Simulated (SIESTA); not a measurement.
The system is LuN.

```
Lu N
1.0
     0.00000    2.38300    2.38300
     2.38300    0.00000    2.38300
     2.38300    2.38300    0.00000
Lu N
1 1
Direct
  0.00000 0.00000 0.00000
  0.50000 0.50000 0.50000
```

* Program: SIESTA 5.4.2
* Task: single point
* Functional: PBE
* Potentials or basis: PseudoDojo 0.4 standard (PBE files)
* Basis: DZP (energy shift 0.002 Ry; radii capped at 9.5 bohr)
* Grid cutoff: 800 Ry
* Energy shift: 0.002 Ry
* k mesh: 10 × 10 × 10
* Occupations: fermi-dirac, width 0.05 eV
* Spin: no spin polarisation

On this cell: pressure -0.2 GPa; largest force zero by symmetry; band gap on the k mesh none (metal or under the smearing width).

The same run follows on a disturbed copy (atoms moved at random, drawn with an rms of 0.05 Å):

```
Lu N
1.0
     0.00000    2.38300    2.38300
     2.38300    0.00000    2.38300
     2.38300    2.38300    0.00000
Lu N
1 1
Direct
  0.98868 0.99283 0.00658
  0.50638 0.50936 0.48642
```

Problem. What does the disturbed cell give?

Solution. The energy (extrapolated to zero smearing) moves by +4.4 meV/atom; pressure 0.2 GPa; largest force 0.237 eV/Å; band gap on the k mesh none (metal or under the smearing width).

Forces on the atoms (eV/Å):
```
Lu  -0.023 -0.019  0.235
N    0.023  0.017 -0.235
```

Stress tensor (GPa, compression positive):
```
-0.33  0.01  0.04
 0.01 -0.32  0.03
 0.04  0.03  1.32
```

Caveats: semicore shells carry a single zeta, which can move pressures by several GPa and volumes by a few percent; the basis of atomic orbitals isn't converged, which shifts pressures, moduli and gaps.

Of two timed runs behind this (PBE single point; inputs of 2 atoms), the shorter needed 2.4 min of wall time and the longer 2.9 min, on one thread of Intel Xeon Platinum 8488C (Sapphire Rapids). Launch command: `siesta LuN.fdf > LuN.out 2>&1`. The hosts were shared with other jobs, which can slow a run.
